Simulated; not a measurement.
MgRh: the change of pressure with volume per atom

Results calculated with an electronic-structure code, not measured. Periodic Kohn-Sham DFT of a crystal at fixed atoms; pressure and stress are positive in compression; the energy is the free energy less that of spherical unpolarised free atoms; site moments are those in the method's own spheres, positive along +z.

Cell of the first row (space group Pm-3m, No. 221):
```
MgRh
1.0
      3.0359     0.0000     0.0000
      0.0000     3.0359     0.0000
      0.0000     0.0000     3.0359
Mg Rh
1 1
Direct
  0.00000 0.00000 0.00000
  0.50000 0.50000 0.50000
```

Settings of every row: method all-electron PAW; functional LDA; relativity scalar; k mesh 13x13x13; filling fermi-dirac; smearing width 0.05 eV; nucleus gaussian.

Atom start moment: 0 on all atoms.

| row | volume per atom (Å³) | pressure (GPa) |
| --- | --- | --- |
| 1 | 13.991 | 1.718 |
| 2 | 14.289 | -1.248 |
| 3 | 14.586 | -3.89 |
| 4 | 14.735 | -5.101 |
| 5 | 14.884 | -6.243 |
| 6 | 15.033 | -7.321 |
| 7 | 15.182 | ? |
| 8 | 15.479 | -10.204 |
| 9 | 15.777 | -11.862 |

Question: what pressure should row 7 give?

Worked fit of pressure. Take u = (V_r/V)^(2/3) − 1 with V_r = 14.809 Å³ an atom, which is twice the finite (Eulerian) strain; such expansions in the strain, on which the Birch-Murnaghan equation of state is built, carry the rest volume and the bulk modulus. The shown rows have u = 0.03861, 0.02412, 0.01017, 0.00335, -0.00336, -0.00996, -0.02907, -0.04133. Least squares give pressure = −5.6766 + 170.554 × u + 525.06 × u² + 477 × u³ GPa; a parabola predicts inner rows, each left out in turn, worse (root mean square 0.0078 against 0.0035 GPa). The rows lie off it by -0.001, 0.003, -0.003, -0.002, 0.001, 0.003, -0.001, 0.000. The pressure vanishes at u = 0.0304, or V = 14.16 Å³ an atom, and there the bulk modulus at fixed shape and fractions is B = −V dP/dV = (2/3)(1 + u) dP/du = 140 GPa. The withheld row has u = -0.01645, so the fit gives −5.6766 + 170.554 × (-0.01645) + 525.06 × (-0.01645)² + 477 × (-0.01645)³ = -8.342 GPa.

The calculation gave -8.338 GPa. The fit lies 0.004 GPa (0.029 % of the column's range) below it; its largest miss of a shown row is 0.003 GPa.

Run times: 9 timed runs behind this (inputs of 2 atoms) needed 5.6 to 16 s of wall time each (median 6.6 s), on one thread of Arm Neoverse V1 or Intel Xeon 6975P-C (Granite Rapids). Launch command: `dft run input.yaml --threads 1 --pin off --max-ram 3072MiB --backend cpu --events-out ev --progress --plain --runs-dir out`. The hosts were shared with other jobs. The program was a development build.
